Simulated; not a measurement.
YSi:

```
Y Si
1.0
     2.14330   -5.28377    0.00000
     2.14330    5.28377    0.00000
     0.00000    0.00000    3.83365
Y Si
2 2
Direct
  0.85937 0.14063 0.25000
  0.14063 0.85937 0.75000
  0.57552 0.42448 0.25000
  0.42448 0.57552 0.75000
```

The cell is a database's computed one.

Base run:

* Program: an electronic-structure code
* Functional: PBEsol
* Potentials or basis: built-in PAW
* Cutoff: 420 eV (not typed: the program's choice for these potentials)
* k mesh: 7 × 7 × 7
* Occupations: fermi-dirac, width 0.05 eV
* Spin: no spin polarisation
* Hubbard terms: Y d U = 8 eV

Its results: band gap on the k mesh none (metal or under the smearing width); pressure 9.6 GPa; largest force 0.393 eV/Å.

Q: The run is repeated on the same cell with these changes: functional from PBEsol to PBE. What comes out?

A: Band gap on the k mesh none (metal or under the smearing width); pressure 12.3 GPa; largest force 0.441 eV/Å.

PBE binds less tightly than PBEsol, so the same cell stands under more pressure.

Caveats: U without spin polarisation on a metal has little footing; the U is typed as a test and isn't derived for this compound; the PAW data sets come from PBE, with cores solved anew for the run's functional, which leaves a small shift of forces and pressure (some runs).

Wall time of the runs with 4 atoms in the input: PBEsol+U band structure, 23 s; PBE+U band structure, 24 s. They ran on 2 threads of Intel Xeon at 2.5 GHz (Skylake/Cascade Lake). The times give a sense of scale, and aren't a controlled comparison. The hosts were shared, so the times are rough. The program was a development build.
